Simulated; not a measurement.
Property card for C

These are results of DFT r2SCAN, scalar-relativistic, plane waves, PAW, not measurements.

Plane waves to 500 eV, a k mesh through Γ of 12×12×4 on the computed 8-atom cell and Gaussian smearing (0.02 eV); no spin polarisation.

The structure is relaxed at this level of theory with its symmetry kept.

```
CELL_PARAMETERS angstrom
2.50984 0.00000 0.00000
-1.25492 2.17358 0.00000
0.00000 0.00000 8.28032
ATOMIC_POSITIONS crystal
C 0.00000 0.00000 0.09293
C 0.00000 0.00000 0.59293
C 0.00000 0.00000 0.40707
C 0.00000 0.00000 0.90707
C 0.33333 0.66667 0.15550
C 0.66667 0.33333 0.65550
C 0.33333 0.66667 0.34450
C 0.66667 0.33333 0.84450
```

* Space group: P6_3/mmc (No. 194)
* Volume per atom: 5.65 Å³
* Formation energy from the elements' standard states (uncorrected): +0.124 eV/atom
* Generalised Kohn–Sham band gap: 4.80 eV, indirect from Γ to (0.000, 0.409, 0.000)
* Löwdin character of the top 1 eV of the valence band: C 2p 99 %
* Löwdin character of the lowest 1 eV of the conduction band: C 2p 57 %, C 2s 34 %, unprojected 10 %
* Electron masses at the edge by Cartesian direction of the standard setting (m_e; degenerate bands sorted by energy; no spin-orbit coupling): x: 0.20; y: 1.6; z: 2.0
* Hole masses at the edge by Cartesian direction of the standard setting (m_e; degenerate bands sorted by energy; no spin-orbit coupling): x: 0.72, 0.26; y: 0.72, 0.26; z: 0.65, 0.65
* Bulk modulus: 451 GPa
* Its pressure derivative: 3.7
* Electronic dielectric constant xx, yy, zz of the standard setting (independent particles): 5.6, 5.6, 5.8

Timing: 13 of the runs behind this (inputs of 4 to 8 atoms) took 5.5 s to 3.9 min of wall time each (median 17 s), on 1 to 2 threads of Arm Neoverse V2 or Intel Xeon at 2.7 GHz (where recorded). For example: r2SCAN fixed-volume relaxation (7 runs), 14 to 20 s each on 2 threads; r2SCAN cell relaxation, 18 s on 2 threads; r2SCAN single point, 73 s on 2 threads. The times give a sense of scale, and aren't a controlled comparison. Some hosts were shared with other jobs. The program was a development build.
